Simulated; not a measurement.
Crystal: InBi.

```
Bi In
1.0
     4.95890    0.00000    0.00000
     0.00000    4.95890    0.00000
     0.00000    0.00000    4.83960
Bi In
2 2
Cartesian
  2.4794 0.0000 2.9434
  0.0000 2.4794 1.8962
  2.4794 2.4794 0.0000
  0.0000 0.0000 0.0000
```

Base run:

| Item | Value |
| --- | --- |
| Program | unnamed code |
| Functional | BLYP |
| Potentials or basis | built-in PAW |
| Cutoff | 420 eV (not typed: the program's choice for these potentials) |
| k mesh | 6 × 6 × 6 |
| Occupations | fermi-dirac, width 0.05 eV |
| Spin | no spin polarisation |

Its results: band gap on the k mesh none (metal or under the smearing width); pressure 5.7 GPa; largest force 0.051 eV/Å.

Q: After a change of settings the same cell gave: band gap on the k mesh none (metal or under the smearing width); pressure 0.8 GPa; largest force 0.253 eV/Å. Which change was it?
A. functional from BLYP to B3LYP; k mesh from 6 × 6 × 6 to 3 × 3 × 3
B. functional from BLYP to r2SCAN; cutoff from 420 eV (not typed: the program's choice for these potentials) to 500 eV (not typed: the program's choice for these potentials)
C. functional from BLYP to revPBE
D. functional from BLYP to PBE; occupations from fermi-dirac, width 0.05 eV to gaussian, width 0.012 eV

A: B.

Caveats: spin-orbit coupling is left out, which moves the levels of the heavy elements; the PAW data sets come from PBE, with cores solved anew for the run's functional, which leaves a small shift of forces and pressure.

Time and hardware: 7 timed runs behind this (inputs of 4 atoms) took 1.8 s to 1.9 min of wall time each (median 5.2 s), on 2 threads of AMD EPYC 9R45 (Zen 5). Among them: PBE single point, 1.8 s; BLYP band structure, 4 s; revPBE band structure, 5.2 s; r2SCAN band structure, 7.3 s; B3LYP single point, 12 s. The times give a sense of scale, and aren't a controlled comparison. The hosts were shared with other jobs. The program was a development build.
